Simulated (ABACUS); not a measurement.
# W2C (P-3m1) in ABACUS: equation of state, part 2 of 2

ABACUS 3.10.1. The steps go on from the part before.

**8. Equation of state, PBE, 13.49 Å³/atom (volume scaled by 1.06)**

File INPUT:

```
INPUT_PARAMETERS
suffix              W2C
calculation         scf
basis_type          pw
pseudo_dir          ./
symmetry            1
dft_functional      pbe
ecutwfc             82
pseudo_rcut         10
nspin               1
nbands              20
ks_solver           dav
smearing_method     fd
smearing_sigma      0.00367493
scf_thr             1e-08
scf_nmax            100
mixing_type         broyden
mixing_beta         0.7
cal_force           1
cal_stress          1
kpar                4
```

File STRU:

```
ATOMIC_SPECIES
W 183.8400 W.upf
C 12.0110 C.upf

LATTICE_CONSTANT
1.8897261246

LATTICE_VECTORS
3.1302579020 0.0000000000 0.0000000000
-1.5651289510 2.7108828635 0.0000000000
0.0000000000 0.0000000000 4.7701851776

ATOMIC_POSITIONS
Direct

W
0.0
2
0.6666666667 0.3333333333 0.2536690000 1 1 1
0.3333333333 0.6666666667 0.7463310000 1 1 1

C
0.0
1
0.0000000000 0.0000000000 0.0000000000 1 1 1
```

File KPT:

```
K_POINTS
0
Gamma
10 10 6 0 0 0
```

Potentials or basis: PseudoDojo NC SR 0.4.1 PBE standard, plane waves.

The run is started by

```
$ OMP_NUM_THREADS=1 mpirun -np 4 abacus > log
```

running log:

```text
ABACUS v3.10.1

               Atomic-orbital Based Ab-initio Computation at UStc

 ------------------------------------------------------------------------------------

 READING GENERAL INFORMATION
                           global_out_dir = OUT.W2C/
                           global_in_card = INPUT
                               pseudo_dir = ./
                              orbital_dir =
                                    DSIZE = 4
                                    GSIZE = 1

 READING UNITCELL INFORMATION
                                    ntype = 2
                  lattice constant (Bohr) = 1.88973
              lattice constant (Angstrom) = 1

 READING ATOM TYPE 1
                               atom label = W
                      L=0, number of zeta = 1
                      L=1, number of zeta = 1
                      L=2, number of zeta = 1
             number of atom for this type = 2

 READING ATOM TYPE 2
                               atom label = C
                      L=0, number of zeta = 1
                      L=1, number of zeta = 1
                      L=2, number of zeta = 1
             number of atom for this type = 1

                        TOTAL ATOM NUMBER = 3
DIRECT COORDINATES
    atom                   x                   y                   z     mag                  vx                  vy                  vz
taud_W1            0.6666666667        0.3333333333        0.2536690000  0.0000        0.0000000000        0.0000000000        0.0000000000
taud_W2            0.3333333333        0.6666666667        0.7463310000  0.0000        0.0000000000        0.0000000000        0.0000000000
taud_C1            0.0000000000        0.0000000000        0.0000000000  0.0000        0.0000000000        0.0000000000        0.0000000000

                          Volume (Bohr^3) = 273.164
                             Volume (A^3) = 40.4786

 Lattice vectors: (Cartesian coordinate: in unit of a_0)
             +3.13026                  +0                  +0
             -1.56513            +2.71088                  +0
[... 235 lines left out ...]

 number of pseudo atomic orbitals for C is 2
WARNING: norm of atomic wavefunction # 2 of atomic type C is 0.999989, renormalized

 -------------------------------------------
 SELF-CONSISTENT
 -------------------------------------------
                                 init_chg = atomic

 PW ALGORITHM --------------- ION=   1  ELEC=   1--------------------------------

 Density error is 0.553691273894
                          Error Threshold = 0.01
----------------------------------------------------------
     Energy           Rydberg                 eV
----------------------------------------------------------
 E_KohnSham     -315.1891451780      -4288.3683221698
 E_Harris       -318.2085139858      -4329.4489423193
 E_Fermi        1.4979262056         20.3803315797
----------------------------------------------------------
[... 75 lines left out ...]
 Density error is 4.89008152279e-09
                          Error Threshold = 8.95776150277e-11
----------------------------------------------------------
     Energy           Rydberg                 eV
----------------------------------------------------------
 E_KohnSham     -315.4382047715      -4291.7569517831
 E_KS(sigma->0) -315.4374935057      -4291.7472745153
 E_Harris       -315.4384919043      -4291.7608584255
 E_band         -15.7851050204       -214.7673718061
 E_one_elec     -41.0156799869       -558.0469551671
 E_Hartree      37.6570487129        512.3504323593
 E_xc           -70.3874434114       -957.6702980480
 E_Ewald        -241.6907075544      -3288.3707763917
 E_entropy(-TS) -0.0014225316        -0.0193545357
 E_descf        0.0000000000         0.0000000000
 E_exx          0.0000000000         0.0000000000
 E_Fermi        1.4615813585         19.8858345662
----------------------------------------------------------

 charge density convergence is achieved
 final etot is -4291.7569518 eV
 EFERMI = 19.885834566 eV

 STATE ENERGY(eV) AND OCCUPATIONS    NSPIN == 1
 1/18 kpoint (Cartesian) = 0.0000 0.0000 0.0000 (3451 pws)
       1       -54.9944     0.00333333
       2       -54.9374     0.00333333
       3       -19.5220     0.00333333
       4       -19.0515     0.00333333
       5       -19.0515     0.00333333
       6       -18.9404     0.00333333
[... 122 lines left out ...]
      19        22.6618    7.72648e-27
      20        22.8106    3.94257e-28

[... levels at 12 further k points ...]

------------------------------------------------------------------------------------------
 TOTAL-FORCE (eV/Angstrom)
------------------------------------------------------------------------------------------
                        W1         0.0000000000         0.0000000000        -0.4181839705
                        W2         0.0000000000         0.0000000000         0.4181839705
                        C1         0.0000000000         0.0000000000         0.0000000000
------------------------------------------------------------------------------------------

----------------------------------------------------------------
 TOTAL-STRESS (KBAR)
----------------------------------------------------------------
      -185.2899716779        -0.0000000000        -0.0000000000
         0.0000000000      -185.2899716818         0.0000000000
         0.0000000000        -0.0000000000      -185.2915246806
----------------------------------------------------------------
 TOTAL-PRESSURE: -185.290489 KBAR

 --------------------------------------------
 !FINAL_ETOT_IS -4291.7569517831461781 eV
 --------------------------------------------
```

Results:

| Property | Result |
| --- | --- |
| Free energy | -4291.7570 eV |
| Pressure | -18.5 GPa |
| Largest force | 0.418 eV/Å |
| Band gap on the k mesh | none (metal or under the smearing width) |

Caveat: there are fewer bands than atomic start orbitals, so a level may be missed at k points of high symmetry.

**9. Equation of state, PBE**

Potentials or basis: PseudoDojo NC SR 0.4.1 PBE standard, plane waves.

No new run: the results of the series are fitted here.

What came out:

- Equilibrium volume: 12.67 Å³/atom
- Bulk modulus at fixed shape and positions: 336 GPa
- Pressure derivative of the bulk modulus: 4.3

Energy against volume, from the lowest point:
```csv
volume (Å³/atom),energy (meV/atom)
11.965,45.06
12.220,17.52
12.475,2.93
12.729,0.00
12.984,7.53
13.238,24.47
13.493,49.85
```

Caveat: the cell was scaled at fixed shape and fractional positions, which overstates the stiffness of a crystal with free parameters, most of all of layers and chains.
